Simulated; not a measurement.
Something may be wrong with this calculation of InTe.

The input input.yaml:

```yaml
crystal:
  lattice: { a: 6.16, b: 6.16, c: 6.16, alpha: 90.0, beta: 90.0, gamma: 90.0 }
  space_group: 225
  setting: { hermann_mauguin: Fm-3m }
  reduce_to_primitive: true
  atoms:
    - { symbol: Te, position: [0.5, 0.0, 0.0] }
    - { symbol: In, position: [0.0, 0.0, 0.0] }
kpoints:
  mp_grid: { grid: [8, 8, 8] }
scf:
  occupations: { method: fermi_dirac, width: 0.05 }
  conv_thr: 0.3
  max_iter: 60
hamiltonian:
  xc: pbesol
  dispersion: d3bj
  pseudopotentials: { kind: all_electron, datasets: crystal }
output:
  forces: true
  stress: true
  wannier:
    kmesh: [6, 6, 6]
    projections: [{ species: In, l: s }, { species: Te, l: p }]
    disentanglement: { window: [-16, 20] }
```

Potentials or basis: all-electron PAW datasets made for the crystal.

The run is started by

```console
$ dft run input.yaml --threads 1 --pin off --max-ram 2560MiB --backend cpu --events-out ev --progress --plain --runs-dir out
```

Output:

```text
Error: YAML parse error: error: line 13 column 3: unknown field `conv_thr`, expected one of max_iter, algorithm, n_extra_bands, self_checks, convergence, lower_state_search, omitted_lower_state_checks, lower_solution_reach, mixing, occupations, eigensolver, initial_density, exx
  --> <input>:13:3
   |
11 | scf:
12 |   occupations: { method: fermi_dirac, width: 0.05 }
13 |   conv_thr: 0.3
   |   ^ unknown field `conv_thr`, expected one of max_iter, algorithm, n_extra_bands, self_checks, convergence, lower_state_search, omitted_lower_state_checks, lower_solution_reach, mixing, occupations, eigensolver, initial_density, exx
14 |   max_iter: 60
15 | hamiltonian:
   |
```

Problem. Diagnose the run.

Solution. The program refused the input. The input holds a flaw that was put in on purpose: a keyword of another program (scf.conv_thr = 0.3).

The run behind this (2 atoms in its input) lasted 0.05 s of wall time on one thread of AMD EPYC 7R43 (Zen 3). The host was shared, and the program was a development build.
